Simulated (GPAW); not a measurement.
Runs of GPAW 26.7.0 on TiSi2. The structure is orthorhombic, space group Fddd (No. 70). Conventional cell: a = 4.779 Å, b = 8.235 Å, c = 8.526 Å, α = 90.00°, β = 90.00°, γ = 90.00°. Ti (site symmetry 222) has 10 Si at 2.55 to 2.78 Å as nearest neighbours. Si (site symmetry 2) is surrounded by 5 Si at 2.52 to 2.79 Å and 5 Ti at 2.55 to 2.78 Å. The cell is a database's computed one.

```csv
task,level,potentials or basis,cell,k mesh,optimizer,fmax,max steps,convergence,band path,gap on the mesh (eV),pressure (GPa),relaxed volume (Å³/atom),largest force (eV/Å)
relaxation of cell and atoms,revPBE,"the program's PAW data sets (release 1.2.1) made for this functional, pw",relaxed,5 × 5 × 5,BFGS,0.02 eV/Å,60,density=1e-05 forces=0.0001,-,none,0.0,14.39,-
relaxation of cell and atoms,RPBE,"the program's PAW data sets (release 1.2.1) made for this functional, pw",relaxed,5 × 5 × 5,BFGS,0.02 eV/Å,60,density=1e-05 forces=0.0001,-,none,0.0,(b),-
band structure,LDA,"the program's PAW data sets (release 1.2.1) made for this functional, pw",as given,7 × 7 × 7,-,-,-,-,"GYTZGXA1Y,TX1,XAZ,LG",-,-4.7,-,0.06
band structure,PBEsol,"PAW data sets generated in the run's folder for this functional, pw",as given,7 × 7 × 7,-,-,-,-,"GYTZGXA1Y,TX1,XAZ,LG",-,(a),-,0.05
```

Alike in all rows: no spin polarisation; cutoff (eV) 600; smearing fermi-dirac 0.05 eV.

Question: Estimate the missing entries.

Answer: (a) -1.5; (b) 14.46.

Caveats: the real-space grid changes only in steps as the cell moves (some runs).

A gap of «none» marks a metal or a gap under the smearing width.

Wall times with 6 atoms in the input: PBEsol band structure, 6.3 min; LDA band structure, 7.7 min; RPBE cell relaxation, 13 min; revPBE cell relaxation, 13 min. They ran on one thread of Arm Neoverse V1 or Arm Neoverse V2. Each time covers all that its run computed. The hosts were shared, so the times are rough.
